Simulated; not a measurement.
**InP: Zn on an In site**

Method: DFT LDA, scalar-relativistic, plane waves, PAW. Run with 420 eV cutoff, 2×2×2 k-mesh, shifted by half a step, Gaussian smearing of 0.01 eV, collinear spin in charge 0 alone.

Host crystal, relaxed:

```
In P
1.0
     0.00000    2.91402    2.91402
     2.91402    0.00000    2.91402
     2.91402    2.91402    0.00000
In P
1 1
Direct
  0.00000 0.00000 0.00000
  0.75000 0.75000 0.75000
```

Supercell of 32 atoms, rows in host cell vectors: 1 1 -3; -3 1 1; 1 1 1. Atoms relax at the host's cell from a start displaced at random by 0.06 Å near the defect, so other minima may exist. The cell is small, so energies carry finite-size errors of tenths of an eV. The host's Kohn–Sham gap is 0.57 eV. Charged cells are corrected for image charges with the computed static dielectric tensor (mean 14.3) and aligned with the host's potential at far atoms (alignment terms reach 0.19 eV; the program doubts the alignment in some charges, where it is up to 0.19 eV). No band-filling term is added, and the Fermi level counts from the host's valence band top.

Defect: Zn on an In site at (0.000, 0.000, 0.000) of the host cell.

**Question.** Does the neutral defect carry a moment, and how do its surroundings relax?

**Answer.** It changes the cell's moment by 1.00 μB. The nearest neighbours before are 4 P at 2.52 Å; after relaxation the atoms near the site are 4 P at 2.37 Å; the largest move is 0.15 Å.

**Question.** Charges 0, -1 were computed. Which is stable where in the gap?

**Answer.** Among the charges computed the stable one is -1 at the valence band top and stays so across the gap. In charge 0 the extra carrier would gain by moving to a band edge of the host, so it isn't bound in the gap. In charge 0 the cell has partly filled bands: a level of the defect may be part filled, the carrier may sit in the host's bands, or levels may cross between the k points, so transitions that involve it are doubtful. Levels between neighbouring charges: (0/-1) -0.29 eV.

Cost: 3 runs of about 33 core-minutes in all, on Intel Xeon Processor @ 2.70GHz (shared hosts).